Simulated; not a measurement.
Epitaxial strain in SnPt: moduli and critical thickness

These are results of an electronic-structure code, DFT PBE, scalar-relativistic, plane waves, PAW, not measurements. Settings: 420 eV cutoff, 12×12×10 k-mesh, Gaussian smearing of 0.10 eV, no spin polarisation.

Starting point, cell and atoms relaxed:

```
Sn Pt
1.0
     4.18487    0.00000    0.00000
    -2.09243    3.62420    0.00000
     0.00000    0.00000    5.51013
Sn Pt
2 2
Direct
  0.33333 0.66667 0.25000
  0.66667 0.33333 0.75000
  0.00000 0.00000 0.00000
  0.00000 0.00000 0.50000
```

The a-b plane is strained alike in both directions, as on a substrate, while c and the atoms relax within the symmetry that the strain leaves. Stress is positive in compression; energies are free energies at the smearing used, per atom. In a metal the modulus and the response of c depend on the k mesh and the smearing, and in simple metals such as Al they can be off by tens of per cent.

Spin–orbit coupling is left out, which can shift energies with elements as heavy as these.

| strain (%) | c (Å) | σ in plane (GPa) | ΔE (meV/atom) |
| --- | --- | --- | --- |
| -3.0 | 5.6296 | 7.41 | 28.36 |
| -2.0 | 5.5832 | 4.89 | 12.43 |
| -1.0 | 5.5442 | 2.38 | 3.01 |
| +0.0 | 5.5101 | -0.04 | 0.00 |
| +1.0 | 5.4817 | -2.34 | 3.15 |
| +2.0 | 5.4561 | -4.46 | 12.12 |
| +3.0 | 5.4328 | -6.38 | 26.48 |

Question: Get the biaxial modulus twice, from the stresses and from the energies of the innermost pair.

Answer: From stress: M = −Δσ/Δε = (2.38 − (-2.34)) / 0.020 = 236 GPa. Two in-plane directions each store σε/2, so the energy density is Mε²: M = (mean ΔE)/(V ε²) = 3.08 meV / (20.893 Å³ × 0.010²) × 0.16022 GPa Å³/meV = 236 GPa. The two agree.

Question: How well does Mε², with M from the stresses, predict the outermost points?

Answer: 27.7 meV predicted against 28.4 computed at -3.0 %; 27.7 meV predicted against 26.5 computed at +3.0 %. The departures hold terms beyond second order and the noise of the energies.

Question: How does c respond, and up to what thickness can a film with 1 % or 2 % misfit stay coherent on a thick substrate?

Answer: c answers with ε_c = −0.57 ε. In an isotropic solid that ratio is 2ν/(1 − ν), so ν = r/(2 + r) = 0.22. A film of thickness h stores Mε²h per area, 23.6 mJ/m² per nm at 1 %. The Matthews–Blakeslee balance for pure edge misfit dislocations, h = b/(8πf(1 + ν)) × (ln(h/b) + 1), with b taken as the in-plane vector a = 4.18 Å, solved by iteration, gives 4.6 nm at f = 1 % and 1.6 nm at 2 %. This is an isotropic estimate in which the moduli cancel; the real Burgers vector, glide system, anisotropy and slow kinetics can shift it by a factor of a few, mostly upward.

Cost: 7 runs of about 16 core-minutes in all, on Arm Neoverse N1 (shared hosts).